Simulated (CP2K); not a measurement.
**TiOs under changes of volume**

One of the cells (14.609 Å³/atom); the others are scaled copies at fixed shape and fractional positions:

```
Os Ti
1.0
     3.08000    0.00000    0.00000
     0.00000    3.08000    0.00000
     0.00000    0.00000    3.08000
Os Ti
1 1
Direct
  0.00000 0.00000 0.00000
  0.50000 0.50000 0.50000
```

* Program: CP2K 2026.2
* Functional: PBEsol
* Potentials or basis: POTENTIAL_UZH Os GTH-PBE-q16, Ti GTH-PBE-q12; TZVP-MOLOPT-PBE-GTH basis
* Density cutoff: 6123 eV
* k mesh: 9 × 9 × 9
* Occupations: fermi-dirac, width 0.05 eV
* Spin: no spin polarisation

```csv
volume (Å³/atom),energy over the lowest point (meV/atom),pressure (GPa)
13.733,27.10,14.0
14.025,7.88,7.4
14.317,0.00,1.5
14.609,2.18,-3.7
14.901,13.36,-8.4
15.193,32.65,-12.7
15.486,?,?
```

Q: What does the run at 15.486 Å³/atom give?

A: Energy over the lowest point 59.53 meV/atom; pressure -16.5 GPa.

Worked out: A Birch-Murnaghan fit of order 3 (a polynomial in V^(-2/3)) to the other rows has its minimum at 14.40 Å³/atom with B0 = V·E''(V) = 265 GPa and B' = 4.5. It gives 59.23 meV/atom at 15.486 Å³/atom, against the run's 59.53, and -dE/dV = -16.4 GPa, against -16.5.

Energies are extrapolated to zero smearing.

Caveats: the potentials were made for another functional, which shifts forces and pressure; the basis of atomic orbitals isn't converged, which shifts pressures, moduli and gaps.

Run times: 7 timed runs behind this (PBEsol single point; inputs of 2 atoms) needed 64 s to 1.7 min of wall time each (median 65 s), on one thread of Arm Neoverse V2. Launch command: `OMP_NUM_THREADS=1 cp2k.psmp -i tios_eos.inp -o tios_eos.out`. The hosts were shared with other jobs.
